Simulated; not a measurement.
¹³⁷Ba fingerprints of the forms of BaReH9

All values are calculated (DFT, PBE, plane waves and PAW, scalar-relativistic, 420 eV cutoff), not measured. Q(¹³⁷Ba) = 236.0 mb, I = 3/2. The cells come from the Materials Project (computed, not necessarily observed phases), with the atoms as given. Forces reach 0.2 eV/Å in them. Spin–orbit coupling is left out, which moves gradients at and beside heavy atoms (Ba, Re) by some per cent and at some sites by far more.

Task: A calculated ¹³⁷Ba parameter set reads: |C_Q| = 28.9 MHz, η = 0.36. Which structure does it belong to?
A.
BaReH9
Space group Cmcm (No. 63); a = 5.2075, b = 9.4072, c = 9.3657 Å.

```csv
site,Wyckoff,site symmetry,x,y,z
Ba,4a,2/m..,0.0000,0.0000,0.0000
Re,4c,m2m,0.5000,0.1841,0.2500
H5,8f,m..,0.5000,0.1106,0.0853
H9,16h,1,0.7432,0.2500,0.3516
H17,8g,..m,0.7136,0.0451,0.2500
H21,4c,m2m,0.5000,0.3624,0.2500
```
B.
BaReH9
Space group P6_3/mmc (No. 194); a = 5.2252, c = 9.6905 Å, γ = 120.00°.

| site | Wyckoff | site symmetry | x | y | z |
| --- | --- | --- | --- | --- | --- |
| Ba | 2a | -3m. | 0.0000 | 0.0000 | 0.5000 |
| Re | 2c | -6m2 | 0.6667 | 0.3333 | 0.7500 |
| H5 | 12k | .m. | 0.5332 | 0.0664 | 0.8736 |
| H9 | 6h | mm2 | 0.2994 | 0.1497 | 0.7500 |
C.
BaReH9
Space group P2_1/m (No. 11); a = 5.1971, b = 9.5165, c = 5.2299 Å, β = 115.85°.

```csv
site,Wyckoff,site symmetry,x,y,z
Ba,2a,-1,0.0000,0.5000,0.0000
Re,2e,m,0.6516,0.2500,0.3944
H5,2e,m,0.7154,0.2500,0.1005
H7,2e,m,0.2928,0.2500,0.1749
H9,2e,m,0.8416,0.2500,0.7476
H11,4f,1,0.5012,0.3547,0.5563
H15,4f,1,0.9442,0.3565,0.4909
H19,4f,1,0.5606,0.4071,0.2296
```

Result: A. BaReH9 in Cmcm gives |C_Q| = 28.9 MHz, η = 0.36; there Ba has 18 H at 2.68–3.04 Å. BaReH9 in P2_1/m gives |C_Q| = 44.1 MHz, η = 0.77; there Ba has 18 H at 2.67–3.25 Å. BaReH9 in P6_3/mmc gives |C_Q| = 16.1 MHz, η = 0.00; there Ba has 18 H at 2.78–2.90 Å.

Timing: 3 timed runs behind this (inputs of 22 atoms) took 21 to 50 s of wall time each, on one thread of various Arm Neoverse and Intel Xeon processors. Launch command: `dft run input.yaml --threads 1 --pin off --max-ram 2560MiB --backend cpu --events-out ev --progress --plain --runs-dir out`. The hosts were shared with other jobs. The program was a development build.
